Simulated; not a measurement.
Crystal: TePt.

```
Pt Te
1.0
     1.98157    1.14406    6.66103
    -1.98157    1.14406    6.66103
     0.00000   -2.28812    6.66103
Pt Te
2 2
Direct
  0.12967 0.12967 0.12967
  0.87033 0.87033 0.87033
  0.40200 0.40200 0.40200
  0.59800 0.59800 0.59800
```

```yaml
Program: an electronic-structure code
Task: relaxation of cell and atoms
Functional: RPBE
Dispersion: D3(BJ)
Potentials_or_basis: built-in PAW
Cutoff: "420 eV (not typed: the program's choice for these potentials)"
k_mesh: 8 × 8 × 8
Occupations: fermi-dirac, width 0.05 eV
Spin: no spin polarisation
```

At the start: volume 22.65 Å³/atom.

Problem. Where does the relaxation end?

Solution. It ends after 10 steps and the volume is 18.27 Å³/atom (-19.3 %); space group R-3m (No. 166, to 0.05 Å).

The path:
| step | energy change (eV) | largest force (eV/Å) | volume (Å³) |
| --- | --- | --- | --- |
| 1 | 0.0000 | 0.8641 | 90.60 |
| 2 | -0.7849 | 1.2710 | 79.64 |
| 3 | -1.2579 | 0.3510 | 74.36 |
| 4 | -1.3072 | 0.2310 | 72.33 |
| 5 | -1.3380 | 0.3470 | 72.94 |
| 6 | -1.3447 | 0.1046 | 73.15 |
| 7 | -1.3455 | 0.0089 | 73.12 |
| 8 | -1.3404 | 0.0078 | 73.12 |
| 9 | -1.3405 | 0.0022 | 73.10 |
| 10 | -1.3405 | 0.0022 | 73.10 |

Final structure:
```cif
data_structure
_symmetry_space_group_name_H-M 'P 1'
_symmetry_Int_Tables_number 1
_cell_length_a 5.9788
_cell_length_b 5.9788
_cell_length_c 5.9788
_cell_angle_alpha 38.112
_cell_angle_beta 38.112
_cell_angle_gamma 38.112
_cell_volume 73.10
loop_
_atom_site_label
_atom_site_type_symbol
_atom_site_fract_x
_atom_site_fract_y
_atom_site_fract_z
_atom_site_occupancy
Pt1 Pt 0.12966 0.12966 0.12966 1
Pt2 Pt 0.87034 0.87034 0.87034 1
Te1 Te 0.39253 0.39253 0.39253 1
Te2 Te 0.60747 0.60747 0.60747 1
```

Caveat: the volume moved by over 15 %; the plane-wave basis is chosen anew once the cell has moved, so the energies of steps on either side of that aren't comparable; the volume moved by -19 % from the deposited cell, more than functionals usually miss; pairwise dispersion overbinds metals, which lowers pressure and volume; the PAW data sets come from PBE, with cores solved anew for the run's functional, which leaves a small shift of forces and pressure.

Time and hardware: the RPBE+D3(BJ) cell relaxation behind this (4 atoms in its input) needed 32 s of wall time on 2 threads of Intel Xeon Platinum 8488C (Sapphire Rapids), with a peak memory of 0.56 GiB. Launch command: `dft run input.yaml --threads 2 --pin off --max-ram 5632MiB --backend cpu --events-out ev --progress --plain --runs-dir out`. The host was shared, so the time is rough. The program was a development build.
